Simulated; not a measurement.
Crystal: TePt.

```
CELL_PARAMETERS angstrom
1.98157 1.14406 6.66103
-1.98157 1.14406 6.66103
0.00000 -2.28812 6.66103
ATOMIC_POSITIONS crystal
Pt 0.12967 0.12967 0.12967
Pt 0.87033 0.87033 0.87033
Te 0.40200 0.40200 0.40200
Te 0.59800 0.59800 0.59800
```

Base run:

* Program: an electronic-structure code
* Functional: LDA
* Potentials or basis: all-electron LAPW, scalar-relativistic
* Cutoff: 288 eV
* Density cutoff: 1152 eV
* Basis error allowed: 0.002 eV/atom
* k mesh: 8 × 8 × 8
* Occupations: fermi-dirac, width 0.05 eV
* Spin: no spin polarisation

Its results: pressure -2.8 GPa; largest force 0.213 eV/Å.

Q: After a change of settings the same cell gave: pressure -0.3 GPa; largest force 0.193 eV/Å. Which change was it?
A. functional from LDA to r2SCAN
B. functional from LDA to PBEsol
C. functional from LDA to PBEsol; potentials or basis from all-electron LAPW, scalar-relativistic to all-electron LAPW, non-relativistic

A: B.

PBEsol binds less tightly than LDA, so the same cell stands under more pressure.

Not every run made on this cell is shown here.

Cost: 7 timed runs behind this (inputs of 4 atoms) took 25 to 76 s of wall time each (median 61 s), on 2 threads of various Arm Neoverse and Intel Xeon processors. Of these: PBEsol single point, 55 s; r2SCAN band structure, 76 s. Each time covers all that its run computed. The hosts were shared, and the program was a development build.
